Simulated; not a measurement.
A (100) slab of TiRu (Pm-3m (No. 221)), 7 planes, outer planes Ru (top) and Ru (bottom), with 7 atoms (Ti3Ru4) in a surface cell of A = 9.495 Å², as cut from the bulk:

```
CELL_PARAMETERS angstrom
3.08133 0.00000 0.00000
0.00000 3.08133 0.00000
0.00000 0.00000 24.24400
ATOMIC_POSITIONS crystal
Ru 0.00000 0.00000 0.30935
Ti 0.50000 0.50000 0.37290
Ru 0.00000 0.00000 0.43645
Ti 0.50000 0.50000 0.50000
Ru 0.00000 0.00000 0.56355
Ti 0.50000 0.50000 0.62710
Ru 0.00000 0.00000 0.69065
```

Computed with DFT PBE, scalar-relativistic, plane waves, PAW. Settings: cutoff 420 eV, Γ-centred mesh 11×11×1 on the computed 7-atom cell, Gaussian smearing of 0.10 eV; no spin polarisation.

The relaxed slab holds 3 formula units of TiRu and 1 further Ru. Against those formula units in the bulk and the further Ru in its standard state it lies 3.137 eV higher. The formation energy of TiRu from the standard states is -1.495 eV a formula unit (uncorrected, no zero-point or thermal terms).

Q: Over what range can the chemical potential of Ru vary, and what is the surface energy at both ends?

A: In contact with the bulk, μ(Ru) + μ(Ti) is fixed. With Δμ counted from the standard states, Δμ(Ru) ≤ 0 keeps elemental Ru from forming, and Δμ(Ti) ≤ 0 requires Δμ(Ru) ≥ ΔH = -1.495 eV. Other compounds of Ru and Ti can narrow this range. Then γ, the mean of both faces, = [3.137 eV − 1.00·Δμ(Ru)]/(2A). At the Ru-rich end (Δμ = 0): 3.137/(2 × 9.495) × 16.02 = 2.65 J/m². At the Ru-poor end: (3.137 + 1.495)/(2 × 9.495) × 16.02 = 3.91 J/m².

Q: How does its energy depend on growth conditions?

A: It carries an excess of Ru, so its energy falls by 0.84 J/m² for each eV that μ(Ru) rises: Ru-rich conditions lower it; whether it appears depends on the other terminations.

Run times: 6 of the runs behind this (inputs of 2 to 7 atoms) took 1.9 s to 2.9 min of wall time each (median 14 s), on 1 to 4 threads of Intel Xeon Platinum 8259CL (Skylake/Cascade Lake), where recorded. For example: PBE single point (2 runs, 2 to 7 atoms), 1.9 to 37 s each on one thread; PBE cell relaxation (2 atoms), 22 s on one thread; PBE relaxation (7 atoms), 2.9 min on one thread. The times give a sense of scale, and aren't a controlled comparison. Some hosts were shared, so the times are rough. The program was a development build.
